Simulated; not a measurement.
# InCu₂: pressure against volume

InCu₂, P6_3/mmc, a = 4.393 Å, c = 5.257 Å. The structure is a COD entry; whether it is the stable form wasn't checked. The program: PBEsol, PAW, 420 eV, Γ-centred 12×12×8 mesh on 6 atoms, Gaussian smearing 0.10 eV; no spin polarisation. Shape and atoms are relaxed at each volume; pressure is positive in compression.

| V (Å³/atom) | P (GPa) |
| --- | --- |
| 12.888 | 20.96 |
| 13.327 | 14.20 |
| 13.766 | 8.56 |
| 14.206 | 3.87 |
| 14.645 | -0.03 |
| 15.085 | -3.28 |
| 15.524 | ? |
| 16.110 | -8.81 |

Task: Take V0 = 14.645 Å³/atom, count pressures from its P0 = -0.03 GPa, fit the third-order Birch–Murnaghan form to the other rows, and predict the missing pressure.

Result: With the Eulerian strain f = ½[(V0/V)^(2/3) − 1] and y = (P − P0)/[3f(1 + 2f)^(5/2)], the form is the line y = B0 + 1.5 B0 (B0′ − 4) f. Rows (f, y): 0.04447, 127.1; 0.03244, 125.0; 0.02106, 122.6; 0.01025, 120.6; -0.00977, 116.5; -0.03079, 111.4. Means f = 0.01128, y = 120.53; Σ(Δf)² = 0.003859, ΣΔfΔy = 0.8017; the slope is their ratio. y = 118.2 + 207.8 f GPa, so B0 = 118.2 GPa and B0′ = 4 + 2 × (207.8)/(3 × 118.2) = 5.17. At V = 15.524, f = -0.01906, y = 114.24 and P = -5.96 GPa. The run gave -5.96 GPa, the same to the digits shown.

Wall-clock times with 6 atoms in the input, where recorded: PBEsol fixed-volume relaxation (7 runs), 68 s to 1.8 min each; PBEsol cell relaxation, 2.2 min. They ran on one thread of Arm Neoverse V2. Each time covers all that its run computed. The hosts were shared, and the program was a development build.
